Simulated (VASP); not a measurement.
# TaC (Fm-3m) in VASP: settings compared

Aim: see how the results for TaC move with the level of theory and the settings. Levels: PBE, LDA. Tasks: electron localisation function, atomic charges.

Everything below comes from runs of VASP 6.6.1. Logs are shortened: lines on timing, memory, paths and dates and some standing lists are left out, and cuts for length are marked.

## 1. Starting point

The structure is cubic, space group Fm-3m (No. 225). The conventional cell has a = 4.446 Å, b = 4.446 Å, c = 4.446 Å, α = 90.00°, β = 90.00°, γ = 90.00°. Ta (site symmetry m-3m) has 6 C at 2.22 Å as nearest neighbours. Around C (site symmetry m-3m) lie 6 Ta at 2.22 Å.

## 2. Electron localisation function, PBE

INCAR

```
  ALGO = Normal
  EDIFF = 1E-6
  ENCUT = 520
  GGA = PE
  ISIF = 2
  ISMEAR = 0
  LASPH = T
  LCHARG = T
  LELF = T
  LREAL = F
  LWAVE = F
  NELM = 80
  PREC = Accurate
  SIGMA = 0.02
```

KPOINTS

```
k-points
0
Gamma
  10 10 10
```

POSCAR

```
TaC
1.0
    0.0000000000      2.2230000000      2.2230000000
    2.2230000000      0.0000000000      2.2230000000
    2.2230000000      2.2230000000      0.0000000000
Ta C
1 1
Direct
    0.0000000000      0.0000000000      0.0000000000
    0.5000000000      0.5000000000      0.5000000000
```

Potentials or basis: VASP PAW PBE potentials, release 64 (Ta_pv, C).

The run is started by

```
> cat potpaw_PBE.64/Ta_pv/POTCAR potpaw_PBE.64/C/POTCAR > POTCAR
> mpirun -np 1 vasp_std > vasp.out
```

OUTCAR:

```text
EDIFF = 1E-6
   ENCUT = 520
   GGA = PE
   ISIF = 2
   ISMEAR = 0
   LASPH = T
   LREAL = F
   NELM = 80
   PREC = Accurate

 ion  position               nearest neighbor table
   1  0.000  0.000  0.000-   2 2.22   2 2.22   2 2.22   2 2.22   2 2.22   2 2.22
   2  0.500  0.500  0.500-   1 2.22   1 2.22   1 2.22   1 2.22   1 2.22   1 2.22

  LATTYP: Found a face centered cubic cell.
 ALAT       =     4.4460000000

  Lattice vectors:

 A1 = (   0.0000000000,   2.2230000000,   2.2230000000)
 A2 = (   2.2230000000,   0.0000000000,   2.2230000000)
 A3 = (   2.2230000000,   2.2230000000,   0.0000000000)

Analysis of symmetry for initial positions (statically):
=====================================================================
 Subroutine PRICEL returns:
 Original cell was already a primitive cell.

 Routine SETGRP: Setting up the symmetry group for a
 face centered cubic supercell.

 Subroutine GETGRP returns: Found 48 space group operations
 (whereof 48 operations were pure point group operations)
 out of a pool of 48 trial point group operations.

The static configuration has the point symmetry O_h .

Analysis of symmetry for dynamics (positions and initial velocities):
=====================================================================
 Subroutine PRICEL returns:
 Original cell was already a primitive cell.

 Routine SETGRP: Setting up the symmetry group for a
 face centered cubic supercell.

 Subroutine GETGRP returns: Found 48 space group operations
 (whereof 48 operations were pure point group operations)
 out of a pool of 48 trial point group operations.

The dynamic configuration has the point symmetry O_h .

 Subroutine INISYM returns: Found 48 space group operations
 (whereof 48 operations are pure point group operations),
 and found     1 'primitive' translations

----------------------------------------------------------------------------------------

                                     Primitive cell

  volume of cell :      21.9709

  direct lattice vectors                    reciprocal lattice vectors
     0.000000000  2.223000000  2.223000000    -0.224921278  0.224921278  0.224921278
     2.223000000  0.000000000  2.223000000     0.224921278 -0.224921278  0.224921278
     2.223000000  2.223000000  0.000000000     0.224921278  0.224921278 -0.224921278

  length of vectors
     3.143796749  3.143796749  3.143796749     0.389575080  0.389575080  0.389575080

  position of ions in fractional coordinates (direct lattice)
     0.000000000  0.000000000  0.000000000
     0.500000000  0.500000000  0.500000000

  ion indices of the primitive-cell ions
   primitive index   ion index
                 1           1
                 2           2

----------------------------------------------------------------------------------------

 KPOINTS: k-points

Automatic generation of k-mesh.
 Grid dimensions read from file:
 generate k-points for:   10   10   10

 Generating k-lattice:

  Cartesian coordinates                     Fractional coordinates (reciprocal lattice)
    -0.022492128  0.022492128  0.022492128     0.100000000  0.000000000  0.000000000
     0.022492128 -0.022492128  0.022492128     0.000000000  0.100000000  0.000000000
     0.022492128  0.022492128 -0.022492128     0.000000000  0.000000000  0.100000000

  Length of vectors
     0.038957508  0.038957508  0.038957508

  Shift w.r.t. Gamma in fractional coordinates (k-lattice)
     0.000000000  0.000000000  0.000000000

 Subroutine IBZKPT returns following result:
 ===========================================

 Found     47 irreducible k-points:

 Following reciprocal coordinates:
            Coordinates               Weight
  0.000000  0.000000  0.000000      1.000000
  0.100000  0.000000  0.000000      8.000000
  0.200000  0.000000  0.000000      8.000000
  0.300000  0.000000  0.000000      8.000000
  0.400000  0.000000  0.000000      8.000000
  0.500000  0.000000  0.000000      4.000000
[... 16 lines left out ...]
  0.300000  0.300000  0.000000      6.000000
  0.400000  0.300000  0.000000     24.000000
 [... further k-points ...]
   k-points           NKPTS =     47   k-points in BZ     NKDIM =     47   number of bands    NBANDS=     11
   number of dos      NEDOS =    301   number of ions     NIONS =      2
   total plane-waves  NPLWV =  13824
   dimension x,y,z NGX =    24 NGY =   24 NGZ =   24
   dimension x,y,z NGXF=    48 NGYF=   48 NGZF=   48
   ions per type =               1   1
   NGX,Y,Z   is equivalent  to a cutoff of  12.69, 12.69, 12.69 a.u.
   NGXF,Y,Z  is equivalent  to a cutoff of  25.38, 25.38, 25.38 a.u.
 SYSTEM =  unknown system
   PREC   = accura    normal or accurate (medium, high low for compatibility)
   ISTART =      0    job   : 0-new  1-cont  2-samecut
   ICHARG =      2    charge: 1-file 2-atom 10-const
   ISPIN  =      1    spin polarized calculation?
   LNONCOLLINEAR =      F non collinear calculations
   LSORBIT =      F    spin-orbit coupling
   LASPH  =      T    aspherical Exc in radial PAW
   ENCUT  =  520.0 eV  38.22 Ry    6.18 a.u.   5.85  5.85  5.85*2*pi/ulx,y,z
   NELM   =     80;   NELMIN=  2; NELMDL= -5     # of ELM steps
   EDIFF  = 0.1E-05   stopping-criterion for ELM
   LREAL  =      F    real-space projection
   EDIFFG = 0.1E-04   stopping-criterion for IOM
   NSW    =      0    number of steps for IOM
   IBRION =     -1    ionic relax: 0-MD 1-quasi-New 2-CG
   NFREE  =      0    steps in history (QN), initial steepest desc. (CG)
   ISIF   =      2    stress and relaxation
   ISYM   =      2    0-nonsym 1-usesym 2-fastsym
   POTIM  = 0.5000    time-step for ionic-motion
   TEBEG  =    0.0;   TEEND  =   0.0 temperature during run
   PSTRESS=    0.0 pullay stress
   NELECT =      15.0000    total number of electrons
   NUPDOWN=      -1.0000    fix difference up-down
   EMIN   =  10.00;   EMAX   =-10.00  energy-range for DOS
   EFERMI =   0.00;   METHOD = LEGACY
   ISMEAR =     0;   SIGMA  =   0.02  broadening in eV -4-tet -1-fermi 0-gaus
   EFERMI_NEDOS =   21; number of points for ismear=-14 and -15
   IALGO  =     38    algorithm
   IMIX   =      4    mixing-type and parameters
     AMIX     =   0.40;   BMIX     =  1.00
     AMIX_MAG =   1.60;   BMIX_MAG =  1.00
  volume/ion in A,a.u.               =      10.99        74.13
  Fermi-wavevector in a.u.,A,eV,Ry     =   1.441526  2.724089 28.272865  2.077997
  Thomas-Fermi vector in A             =   2.560148
   LORBIT       =      0    0 simple, 1 ext, 2 COOP (PROOUT), +10 PAW based schemes
   GGA     = PE    functional components
   LHFCALC =     F    Hartree Fock is set to
   AEXX    =    0.0000 exact exchange contribution
   IVDW    =     0    specifies the selected vdW correction
   LEPSILON=     F    determine dielectric tensor
   LRPA    =     F    only Hartree local field effects (RPA)
 non-spin polarized calculation
 Gauss-broadening in eV      SIGMA  =   0.02
  energy-cutoff  :      520.00
  volume of cell :       21.97
 maximum number of plane-waves:       609
   NGX = 11   NGY = 11   NGZ = 11

 number of electron      15.0000001 magnetization

 Free energy of the ion-electron system (eV)
  ---------------------------------------------------
  ext. energy  EPLUGINS =         0.00000000
  ---------------------------------------------------
  free energy    TOTEN  =       -22.20145981 eV

  energy without entropy =      -22.20128821  energy(sigma->0) =      -22.20137401

 E-fermi :   8.3769     XC(G=0): -13.2352

 val. band max:        8.3724277372   @ k =   0.2000   0.0000   0.0000
 cond. band min:       8.5748540517   @ k =  -0.4000   0.3000   0.0000
 fundamental gap:      0.2024263145
 Fermi energy:         8.3769339522

 k-point     1 :       0.0000    0.0000    0.0000
  band No.  band energies     occupation
      1     -26.5868      2.00000
      2     -26.5868      2.00000
      3     -26.5868      2.00000
      4      -6.4053      2.00000
      5       7.1162      2.00000
      6       7.1162      2.00000
      7       7.1162      2.00000
      8       7.9722      2.00000
      9       7.9722      2.00000
     10       7.9722      2.00000
     11       9.1230      0.00000

 k-point     2 :       0.1000    0.0000    0.0000
  band No.  band energies     occupation
      1     -26.6609      2.00000
      2     -26.5942      2.00000
      3     -26.5942      2.00000
      4      -6.1222      2.00000
      5       5.9060      2.00000
      6       6.3508      2.00000
      7       6.3508      2.00000
      8       7.6649      2.00000
      9       7.6649      2.00000
     10       8.6098      0.00000
     11      10.7595      0.00000

 k-point     3 :       0.2000    0.0000    0.0000
  band No.  band energies     occupation
      1     -26.8500      2.00000
      2     -26.6136      2.00000
      3     -26.6136      2.00000
      4      -5.3288      2.00000
      5       4.1074      2.00000
      6       4.9273      2.00000
      7       4.9273      2.00000
      8       8.3724      1.25000
      9       8.3724      1.25000
     10       9.1849      0.00000
     11      13.0902      0.00000

 k-point     4 :       0.3000    0.0000    0.0000
  band No.  band energies     occupation
      1     -27.0751      2.00000
      2     -26.6373      2.00000
      3     -26.6373      2.00000
      4      -4.1696      2.00000
      5       2.3154      2.00000
      6       3.8367      2.00000
      7       3.8367      2.00000
      8       9.4869      0.00000
      9       9.4869      0.00000
     10       9.9001      0.00000
     11      15.4578      0.00000
[... 239 lines left out ...]
 k-point    22 :      -0.2000    0.2000    0.0000
  band No.  band energies     occupation
      1     -27.0347      2.00000
      2     -26.7819      2.00000
      3     -26.6297      2.00000
      4      -3.9376      2.00000
      5       2.0986      2.00000
      6       3.6237      2.00000
      7       3.9774      2.00000
      8       8.7566      0.00000
      9      10.7958      0.00000
     10      11.0886      0.00000
     11      12.5325      0.00000

 k-point    23 :       0.3000    0.3000    0.0000
  band No.  band energies     occupation
      1     -27.0286      2.00000
      2     -26.7543      2.00000
      3     -26.7543      2.00000
      4      -4.3256      2.00000
      5       2.2798      2.00000
      6       4.7468      2.00000
      7       6.1122      2.00000
      8       6.1122      2.00000
      9      10.3266      0.00000
     10      12.2643      0.00000
     11      12.2643      0.00000

 k-point    24 :       0.4000    0.3000    0.0000
  band No.  band energies     occupation
      1     -27.1208      2.00000
      2     -26.8035      2.00000
      3     -26.7812      2.00000
      4      -4.0376      2.00000
      5       2.4127      2.00000
      6       4.0918      2.00000
      7       5.7385      2.00000
      8       6.6096      2.00000
      9      11.2301      0.00000
     10      12.5104      0.00000
     11      12.7333      0.00000

 [... further k-points ...]

------------------------ aborting loop because EDIFF is reached ----------------------------------------

  FORCE on cell =-STRESS in cart. coord.  units (eV):
  Direction    XX          YY          ZZ          XY          YZ          ZX
  --------------------------------------------------------------------------------------
  -------------------------------------------------------------------------------------
  Total        1.0063986      1.0063986      1.0063986     -0.0000000      0.0000000      0.0000000
  in kB       73.3892103     73.3892103     73.3892103     -0.0000000      0.0000000      0.0000000
  external PRESSURE =      73.3892103 kB  Pullay stress =       0.0000000 kB

 VOLUME and BASIS-vectors are now :
 -----------------------------------------------------------------------------
  energy-cutoff  :      520.00
  volume of cell :       21.97
      direct lattice vectors                 reciprocal lattice vectors
     0.000000000  2.223000000  2.223000000    -0.224921278  0.224921278  0.224921278
     2.223000000  0.000000000  2.223000000     0.224921278 -0.224921278  0.224921278
     2.223000000  2.223000000  0.000000000     0.224921278  0.224921278 -0.224921278

 POSITION                                       TOTAL-FORCE (eV/Angst)
 -----------------------------------------------------------------------------------
      0.00000      0.00000      0.00000        -0.000000      0.000000      0.000000
      2.22300      2.22300      2.22300         0.000000     -0.000000     -0.000000
 -----------------------------------------------------------------------------------
    total drift:                                0.000000     -0.000000     -0.000000

  FREE ENERGIE OF THE ION-ELECTRON SYSTEM (eV)
  ---------------------------------------------------
  free  energy   TOTEN  =       -22.2014598131 eV

  energy  without entropy=      -22.2012882089  energy(sigma->0) =      -22.20137401
```

It took 5.9 s on 1 thread of Intel Xeon Platinum 8559C (Emerald Rapids), shared host; peak memory 0.14 GiB.

Results:

```
Free energy            : -22.2015 eV
Pressure               : 7.3 GPa
Band gap on the k mesh : none (metal or under the smearing width)
```

Levels at points of the mesh, in eV from the Fermi level:
| k point | band 4 | band 5 | band 6 | band 7 | band 8 | band 9 | band 10 | band 11 |
| --- | --- | --- | --- | --- | --- | --- | --- | --- |
| (0.00, 0.00, 0.00) | -14.78 | -1.26 | -1.26 | -1.26 | -0.40 | -0.40 | -0.40 | 0.75 |
| (0.50, 0.00, 0.00) | -10.30 | -8.70 | -5.44 | -5.44 | 2.84 | 2.84 | 3.82 | 5.50 |
| (0.50, 0.50, 0.00) | -12.68 | -4.55 | -4.50 | -1.69 | -1.69 | 2.72 | 4.22 | 4.22 |

The run has no spin-orbit coupling, so splittings on Ta are missing.

## 3. Atomic charges, LDA

INCAR

```
SYSTEM = TaC
  ALGO = Fast
  EDIFF = 1E-7
  ENCUT = 520
  GGA = CA
  ISIF = 2
  ISMEAR = 0
  LASPH = .True.
  LCHARG = .False.
  LORBIT = 10
  LREAL = .False.
  LWAVE = .False.
  NELM = 60
  PREC = Accurate
  SIGMA = 0.02
```

KPOINTS

```
k-points
0
Gamma
  10 10 10
  0 0 0
```

POSCAR is that of step 2.

Potentials or basis: VASP PAW LDA potentials, release 64 (Ta_pv, C).

The run is started by

```
> cat potpaw_LDA.64/Ta_pv/POTCAR potpaw_LDA.64/C/POTCAR > POTCAR
> mpirun -np 1 vasp_std > vasp.out
```

Wall time 17 s (1 thread of AMD EPYC 7R43 (Zen 3), shared host); peak memory 0.1 GiB.

It converged, with:

```
Free energy                                           : -24.2936 eV
Pressure                                              : -5.9 GPa
Band gap on the k mesh                                : none (metal or under the smearing width)
Valence electrons inside the program's atomic spheres : Ta 9.01; C 2.44
```

Levels at points of the mesh, in eV from the Fermi level:
```csv
k point,band 4,band 5,band 6,band 7,band 8,band 9,band 10,band 11
"(0.00, 0.00, 0.00)",-14.55,-1.26,-1.26,-1.26,-0.32,-0.32,-0.32,0.75
"(0.50, 0.00, 0.00)",-9.97,-8.61,-5.38,-5.38,2.82,2.82,3.82,5.67
"(0.50, 0.50, 0.00)",-12.44,-4.48,-4.38,-1.58,-1.58,2.72,4.20,4.20
```

## 4. Electron localisation function, LDA

INCAR

```
SYSTEM = TaC
  PREC = Accurate
  ENCUT = 520
  EDIFF = 1E-6
  ISMEAR = 0
  SIGMA = 0.02
  LREAL = .False.
  LASPH = .True.
  NELM = 60
  ALGO = Normal
  ISIF = 2
  LWAVE = .False.
  LCHARG = .True.
  GGA = CA
  LELF = .True.
```

KPOINTS

```
Automatic mesh
0
Gamma
  10 10 10
  0 0 0
```

POSCAR is that of step 3.

The run is started by

```
> cat potpaw_LDA.64/Ta_pv/POTCAR potpaw_LDA.64/C/POTCAR > POTCAR
> mpirun -np 1 vasp_std > vasp.out
```

Run time: 12 s. Hardware: 1 thread of AMD EPYC 7R43 (Zen 3), shared host; peak memory 0.1 GiB.

Results (log left out):

```
Free energy            : -24.2936 eV
Pressure               : -5.9 GPa
Band gap on the k mesh : none (metal or under the smearing width)
```

Levels at points of the mesh, in eV from the Fermi level:
```csv
k point,band 6,band 7,band 8,band 9,band 10,band 11
"(0.00, 0.00, 0.00)",-1.26,-1.26,-0.32,-0.32,-0.32,0.75
"(0.50, 0.00, 0.00)",-5.38,-5.38,2.82,2.82,3.82,5.67
"(0.50, 0.50, 0.00)",-4.38,-1.58,-1.58,2.72,4.20,4.20
```

The run has no spin-orbit coupling, so splittings on Ta are missing.

## 5. The reference run

An earlier run on the cell as given: functional PBE; potentials or basis VASP PAW PBE potentials, release 64 (Ta_pv, C); cutoff 520 eV; k mesh 10 × 10 × 10; occupations fermi-dirac, width 0.05 eV; no spin polarisation.

- Pressure: 7.3 GPa
- Band gap on the k mesh: none (metal or under the smearing width)

## 6. The runs side by side

| task | level | potentials or basis | smearing | gap on the mesh (eV) | pressure (GPa) |
| --- | --- | --- | --- | --- | --- |
| electron localisation function | PBE | VASP PAW PBE potentials, release 64 (Ta_pv, C) | gaussian 0.02 eV | none | 7.3 |
| atomic charges | LDA | VASP PAW LDA potentials, release 64 (Ta_pv, C) | gaussian 0.02 eV | none | -5.9 |
| electron localisation function | LDA | VASP PAW LDA potentials, release 64 (Ta_pv, C) | gaussian 0.02 eV | none | -5.9 |
| single point | PBE | VASP PAW PBE potentials, release 64 (Ta_pv, C) | fermi-dirac 0.05 eV | none | 7.3 |

Alike in all rows: no spin polarisation; cell as given; k mesh 10 × 10 × 10; cutoff (eV) 520.

Total energies depend on the potentials used, so only differences within one code and one set of settings carry meaning.
